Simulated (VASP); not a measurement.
Crystal: Cu3Pd.

```xyz
4
Lattice="3.6900 0.0000 0.0000 0.0000 3.6900 0.0000 0.0000 0.0000 3.6900" Properties=species:S:1:pos:R:3 pbc="T T T"
Pd    0.0000    0.0000    0.0000
Cu    1.8450    1.8450    0.0000
Cu    1.8450    0.0000    1.8450
Cu    0.0000    1.8450    1.8450
```

```yaml
Program: VASP 6.6.1
Task: relaxation of cell and atoms
Functional: LDA
Potentials_or_basis: VASP PAW LDA potentials, release 64 (Pd, Cu)
Cutoff: 600 eV
k_mesh: 6 × 6 × 6
Occupations: fermi-dirac, width 0.05 eV
Spin: no spin polarisation
```

At the start: pressure -10.3 GPa; volume 12.56 Å³/atom.

How do energy, volume and symmetry change on relaxing?

Over 4 steps the energy falls by 25.4 meV/atom and the volume is 11.80 Å³/atom (-6.0 %); space group Pm-3m (No. 221, to 0.05 Å).

The path:
```tsv
step	energy change (eV)	largest force (eV/Å)	pressure (GPa)	volume (Å³)
1	0.0000	0.0000	-10.30	50.24
2	0.0010	0.0000	13.12	44.60
3	-0.1016	0.0000	-0.36	47.29
4	-0.1016	0.0000	0.06	47.21
```

Final structure:
```cif
data_structure
_symmetry_space_group_name_H-M 'P 1'
_symmetry_Int_Tables_number 1
_cell_length_a 3.6142
_cell_length_b 3.6142
_cell_length_c 3.6142
_cell_angle_alpha 90.000
_cell_angle_beta 90.000
_cell_angle_gamma 90.000
_cell_volume 47.21
loop_
_atom_site_label
_atom_site_type_symbol
_atom_site_fract_x
_atom_site_fract_y
_atom_site_fract_z
_atom_site_occupancy
Pd1 Pd 0.00000 0.00000 0.00000 1
Cu1 Cu 0.50000 0.50000 0.00000 1
Cu2 Cu 0.50000 0.00000 0.50000 1
Cu3 Cu 0.00000 0.50000 0.50000 1
```

The LDA cell relaxation behind this (4 atoms in its input) took 51 s (wall time) on 2 MPI ranks of AMD EPYC 7R13 (Zen 3). The command was `mpirun -np 2 vasp_std > vasp.out`. The host was shared, so the time is rough.
